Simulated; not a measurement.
A (110) slab of relaxed bulk K (Im-3m, 73.68 Å³/atom, gap on the mesh 0.00 eV), 4 planes in a 6×1 cell with the lowest 2 held; added atoms sit on lattice sites of the next plane. A dipole correction is on. The surface energy is the mean of the held and the free face; step energies are per length and the mean of the stripe's two steps, which run along the shortest translation of the plane; step and island energies count from the flat slab and bulk atoms.

All numbers below come from DFT PBE, scalar-relativistic, plane waves, PAW.

Settings: cutoff 420 eV, Γ-centred mesh 2×10×1 on the computed 24-atom cell, Gaussian smearing of 0.10 eV; no spin polarisation.

Start (flat slab):

```
CELL_PARAMETERS angstrom
27.44530 0.00000 0.00000
-3.04948 4.31261 0.00000
0.00000 0.00000 26.93933
ATOMIC_POSITIONS crystal
K 0.00000 0.00000 0.05568
K 0.00000 0.50000 0.19432
K 0.16667 0.00000 0.05568
K 0.16667 0.50000 0.19432
K 0.33333 0.00000 0.05568
K 0.33333 0.50000 0.19432
K 0.50000 0.00000 0.05568
K 0.50000 0.50000 0.19432
K 0.66667 0.00000 0.05568
K 0.66667 0.50000 0.19432
K 0.83333 0.00000 0.05568
K 0.83333 0.50000 0.19432
K 0.00000 0.00000 0.33296
K 0.00000 0.50000 0.47160
K 0.16667 0.00000 0.33296
K 0.16667 0.50000 0.47160
K 0.33333 0.00000 0.33296
K 0.33333 0.50000 0.47160
K 0.50000 0.00000 0.33296
K 0.50000 0.50000 0.47160
K 0.66667 0.00000 0.33296
K 0.66667 0.50000 0.47160
K 0.83333 0.00000 0.33296
K 0.83333 0.50000 0.47160
```

Task: Relax it.

Result: The free energy falls by 0 meV/atom.

| Quantity | Value |
| --- | --- |
| surface energy (J/m²) | 0.11 |
| gap on the mesh (eV) | 0 |

Relaxed structure:
```
K
1.0
    27.44530    0.00000    0.00000
    -3.04948    4.31261    0.00000
     0.00000    0.00000   26.93933
K
24
Direct
  0.00000 0.00000 0.05568
  0.00000 0.50000 0.19432
  0.16667 0.00000 0.05568
  0.16667 0.50000 0.19432
  0.33333 0.00000 0.05568
  0.33333 0.50000 0.19432
  0.50000 0.00000 0.05568
  0.50000 0.50000 0.19432
  0.66667 0.00000 0.05568
  0.66667 0.50000 0.19432
  0.83333 0.00000 0.05568
  0.83333 0.50000 0.19432
  0.00000 0.00000 0.33296
  0.00000 0.50000 0.47160
  0.16667 0.00000 0.33296
  0.16667 0.50000 0.47160
  0.33333 0.00000 0.33296
  0.33333 0.50000 0.47160
  0.50000 0.00000 0.33296
  0.50000 0.50000 0.47160
  0.66667 0.00000 0.33296
  0.66667 0.50000 0.47160
  0.83333 0.00000 0.33296
  0.83333 0.50000 0.47160
```

It took 3.6 min on 4 threads of AMD EPYC 7R43 64-Core Processor (Zen 3), with other jobs on the host, peak memory 8.2 GiB.